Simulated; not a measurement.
## Electric field gradients in SrMg$_{2}$Sb$_{2}$

```
Sr Mg Sb
1.0
     4.70000    0.00000    0.00000
    -2.35000    4.07032    0.00000
     0.00000    0.00000    7.83000
Sr Mg Sb
1 2 2
Cartesian
  0.0000 0.0000 0.0000
  0.0000 2.7135 4.9219
  2.3500 1.3568 2.9081
  0.0000 2.7135 2.0131
  2.3500 1.3568 5.8169
```

Atoms are numbered in the order listed.

Conventional cell: a = 4.700 Å, b = 4.700 Å, c = 7.830 Å, α = 90.00°, β = 90.00°, γ = 120.00°. Around Sr (atom 1) lie 6 Sb at 3.38 Å. Mg (atom 2) has 4 Sb at 2.86 to 2.91 Å as nearest neighbours. Sb (atom 4) is surrounded by 4 Mg at 2.86 to 2.91 Å.

The cell is COD entry 7221201, as deposited and not checked against the literature; nothing was relaxed.

Methods: DFT, PBE, all-electron PAW with datasets made for the crystal, scalar-relativistic; DFT, PBE, PAW with the program's default frozen-core files, scalar-relativistic.

For the crystal-made all-electron datasets (AE datasets): a Γ-centred 8×8×4 k mesh, Fermi–Dirac smearing of 0.03 eV, cutoff 240 eV (chosen by the program for this cell), no spin polarisation. PAW takes a cutoff of 420 eV at this cell. The runs share mesh, smearing and spin set-up.

Spin–orbit coupling is left out, which moves gradients at and beside heavy atoms by some per cent and at worst by a factor of two.

Vzz is the principal value of largest size of the traceless field-gradient tensor, in 10²¹ V/m², and η = (Vxx − Vyy)/Vzz with |Vzz| ≥ |Vyy| ≥ |Vxx|.

| site | site symmetry | Vzz (η), AE datasets | Vzz (η), PAW |
| --- | --- | --- | --- |
| Sr1 | -3m. | -0.38 (η = 0.00) | -0.38 (η = 0.00) |
| Mg2 | 3m. | 0.10 (η = 0.00) | 0.09 (η = 0.00) |
| Sb4 | 3m. | 0.46 (η = 0.00) | 0.46 (η = 0.00) |

The Cartesian tensor at Sb4 from AE datasets, in 10²¹ V/m²:

```
-0.23  0.00  0.00
 0.00 -0.23  0.00
 0.00  0.00  0.46
```

Time and hardware: of two timed runs behind this (inputs of 5 atoms), the shorter took 31 s of wall time and the longer 32 s, on 2 threads of Arm Neoverse V1. Launch command: `dft run input.yaml --threads 2 --pin off --max-ram 6144MiB --backend cpu --events-out ev --progress --plain --runs-dir out`. The hosts were shared with other jobs. The program was a development build.
